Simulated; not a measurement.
This script for a displacement scan with seeded SCF runs of ZnAu, space group Pm-3m with the program through its Python package holds a mistake.

`run_walk.py`:
```python
import dft as az
import numpy as np
import pandas as pd

znau = (
    az.Lattice.of((3.147, 0.0, 0.0), (0.0, 3.147, 0.0), (0.0, 0.0, 3.147))
    .atom("Zn", (0.5, 0.5, 0.5))
    .atom("Au", (0.0, 0.0, 0.0))
)

start = np.array(znau.resolved().sites[0].position)
previous, rows = None, []
for step in range(5):
    target = start + step * 0.005 * np.eye(3)[1]
    setup = (
        znau.move(0, to=target).calculation()
        .pseudopotentials("paw")
        .occupations("methfessel_paxton")
        .basis(470)
        .kpoints(6)
        .functional("pbesol")
        .correlation("mp2")
        .forces()
    )
    session = setup.session()
    if previous is not None:
        session.seed_next_step(previous)
    previous = session.plan(retain="wavefunctions").execute()
    report = previous.report
    shift = float(np.linalg.norm((target - start) @ np.array(report["lattice"]["cell_ang"])))
    rows.append((step, shift, report["lagrangian_ev"], float(np.linalg.norm(report["forces_ev_ang"][0])), report["n_iterations"], report["n_symmetry_ops"]))
rows = [(row[0], row[1], 1000 * (row[2] - rows[0][2]), *row[3:]) for row in rows]
print(pd.DataFrame(rows, columns=["step", "moved A", "dE meV", "force on it eV/A", "iterations", "symmetry operations"]).round(4).to_string(index=False))
```

```console
$ python run_walk.py
Traceback (most recent call last):
  File "run_walk.py", line 25, in <module>
    session = setup.session()
  ...
dft.RefusalError: invalid value for `correlation`: it needs basis.gaussian or hamiltonian.integrals
```
(Library frames cut from the traceback.)

Find the fault and give the corrected script.

The fault: a wavefunction method is asked of a plane-wave crystal. Mended:

```diff
--- before
+++ after
@@ -21,3 +21,2 @@
         .functional("pbesol")
-        .correlation("mp2")
         .forces()
```

After the fix:

```console
$ python run_walk.py
 step  moved A  dE meV  force on it eV/A  iterations  symmetry operations
    0   0.0000  0.0000            0.0000           6                   48
    1   0.0157  0.4066            0.0518           6                    8
    2   0.0315  1.6259            0.1034           6                    8
    3   0.0472  3.6570            0.1549           6                    8
    4   0.0629  6.4986            0.2063           6                    8
```

Notes:
- The mesh is modest for a metal, so energies can be off by several to tens of meV an atom and pressures by half a GPa or more; differences at equal mesh fare better.
- Spin-orbit coupling, which matters for elements this heavy, is left out.
- The structure is a deposited one; some such entries were measured under pressure or heat, so a shift against it needn't be the functional's error alone.
- The first step keeps the crystal's symmetry; the moved atom lowers it.
- Run time: 13 s on 1 thread of Intel(R) Xeon(R) Platinum 8259CL CPU @ 2.50GHz (Skylake/Cascade Lake) (shared host), peak memory 0.48 GiB.
